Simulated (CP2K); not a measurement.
**CSO under changes of volume**

One of the cells (25.353 Å³/atom); the others are scaled copies at fixed shape and fractional positions:

```xyz
3
Lattice="4.3083 0.0000 0.0000 -0.7286 4.2463 0.0000 -0.7286 -0.8642 4.1574" Properties=species:S:1:pos:R:3 pbc="T T T"
S     1.5425    1.8297    2.2492
O     2.8269    3.3533    4.1220
C     2.2744    2.6979    3.3164
```

The cell comes from a database or a generator and needn't be the stable form of this composition.

```yaml
Program: CP2K 2026.2
Functional: PBEsol
Potentials_or_basis: POTENTIAL_UZH S GTH-PBE-q6, O GTH-PBE-q6, C GTH-PBE-q4; TZVP-MOLOPT-PBE-GTH basis
Density_cutoff: 8163 eV
k_mesh: 7 × 7 × 7
Occupations: fermi-dirac, width 0.05 eV
Spin: no spin polarisation
```

```csv
volume (Å³/atom),energy over the lowest point (meV/atom),pressure (GPa),gap on the mesh (eV),largest force (eV/Å)
23.831,?,?,?,?
24.338,12.59,3.5,5.05,1.802
24.845,4.06,2.0,5.00,1.171
25.353,0.00,0.6,4.94,0.597
25.860,0.02,-0.6,4.89,0.660
26.367,3.55,-1.7,4.83,1.350
26.874,10.64,-2.7,4.78,2.016
```

Question: What does the run at 23.831 Å³/atom give?

Answer: Energy over the lowest point 26.06 meV/atom; pressure 5.1 GPa; gap on the mesh 5.10 eV; largest force 2.726 eV/Å.

Worked out: A Birch-Murnaghan fit of order 3 (a polynomial in V^(-2/3)) to the other rows has its minimum at 25.61 Å³/atom with B0 = V·E''(V) = 61 GPa and B' = 3.6 at fixed shape and positions, which overstates the stiffness. It gives 25.92 meV/atom at 23.831 Å³/atom, against the run's 26.06, and -dE/dV = 5.0 GPa, against 5.1. A straight line through the other rows of the gap, of slope -2.75 eV per unit of ln V, extrapolates to 5.11 eV, against the run's 5.10.

Energies are extrapolated to zero smearing.

Caveats: the potentials were made for another functional, which shifts forces and pressure; an odd mesh through Γ misses points on the zone boundary, where band edges often lie; the basis of atomic orbitals isn't converged, which shifts pressures, moduli and gaps.

Timing: 7 timed runs behind this (PBEsol single point; inputs of 3 atoms) took 17 to 22 s of wall time each (median 18 s), on one thread of Arm Neoverse N1. Launch command: `OMP_NUM_THREADS=1 cp2k.psmp -i cso_eos.inp -o cso_eos.out`. The hosts were shared with other jobs.
